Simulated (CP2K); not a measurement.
Rh in CP2K: the effect of functional

Rh:

```
Rh
1.0
     2.68397    0.00000    0.00000
     1.34198    2.32438    0.00000
     1.34198    0.77479    2.19145
Rh
1
Direct
  0.00000 0.00000 0.00000
```

Alike in all runs:

- Program: CP2K 2026.2
- Task: band structure
- Potentials or basis: POTENTIAL_UZH Rh GTH-PBE-q17; TZVP-MOLOPT-PBE-GTH basis
- Density cutoff: 9184 eV
- k mesh: 12 × 12 × 12
- Occupations: fermi-dirac, width 0.05 eV
- Spin: no spin polarisation

| functional | pressure (GPa) |
| --- | --- |
| LDA | -7.0 |
| PBEsol | -1.2 |
| vdW-DF2 | ? |
| WC | 1.1 |
| revPBE | 12.9 |
| r2SCAN | 2.4 |

Task: What does the run with functional vdW-DF2 give?

Result: Pressure 33.1 GPa.

Caveats: the potentials were made for another functional, which shifts forces and pressure; the basis of atomic orbitals isn't converged, which shifts pressures, moduli and gaps; the pressure on the cell as given is tens of GPa (some runs).

Runs at the PBE level aren't shown here.

Wall times: PBEsol band structure, 2 min; LDA band structure, 2 min; revPBE band structure, 2 min; WC band structure, 2 min; vdW-DF2 band structure, 2.2 min; r2SCAN band structure, 4.4 min. They ran on one thread of Arm Neoverse V2. Each time covers all that its run computed. The hosts were shared with other jobs.
